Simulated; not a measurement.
Runs of the program on SbAs. It takes space group R3m (No. 160, trigonal). The conventional cell has a = 4.065 Å, b = 4.065 Å, c = 11.150 Å, α = 90.00°, β = 90.00°, γ = 120.00°. Around Sb (site symmetry 3m) lie 3 As at 2.73 Å. As (site symmetry 3m) is surrounded by 3 Sb at 2.73 Å. The cell is a database's computed one.

```csv
task,level,potentials or basis,cell,cutoff (eV),pressure (GPa),V0 of scaled cells (Å³/atom),relaxed volume (Å³/atom),B0 (GPa)
relaxation of cell and atoms,RPBE+D4,built-in PAW,relaxed,420,0.0,-,24.09,-
equation of state,PBEsol,PseudoDojo PBEsol,as given,1143,-,25.87,-,(a)
relaxation of cell and atoms,LDA,built-in PAW,relaxed,420,0.0,-,24.51,-
relaxation of cell and atoms,rPW86-PBE+rVV10,built-in PAW,relaxed,420,0.0,-,27.98,-
equation of state,r2SCAN,built-in PAW,as given,500,-,26.53,-,(b)
```

Alike in all rows: no spin polarisation; k mesh 8 × 8 × 8; smearing fermi-dirac 0.05 eV.

**Question.** Fill in the values left out.

**Answer.** (a) 66; (b) 63.

Caveats: the plane-wave basis is chosen anew once the cell has moved, so the energies of steps on either side of that aren't comparable (some runs); the PAW data sets come from PBE, with cores solved anew for the run's functional, which leaves a small shift of forces and pressure (some runs); the cell was scaled at fixed shape and fractional positions, which overstates the stiffness of a crystal with free parameters, most of all of layers and chains (some runs); pairwise dispersion overbinds metals, which lowers pressure and volume (some runs); the PAW data sets were made with another functional, which shifts forces and pressure a little (some runs).

Runs at the PBE level aren't shown here.

Time and hardware: 5 timed runs behind this (inputs of 2 atoms) took 17 to 60 s of wall time each (median 21 s), on 2 threads of AMD EPYC 7B13 (Zen 3). Of these: LDA cell relaxation, 17 s; RPBE+D4 cell relaxation, 21 s; r2SCAN equation of state, 39 s; PBEsol equation of state, 60 s. The times give a sense of scale, and aren't a controlled comparison. The hosts were shared, and the program was a development build.
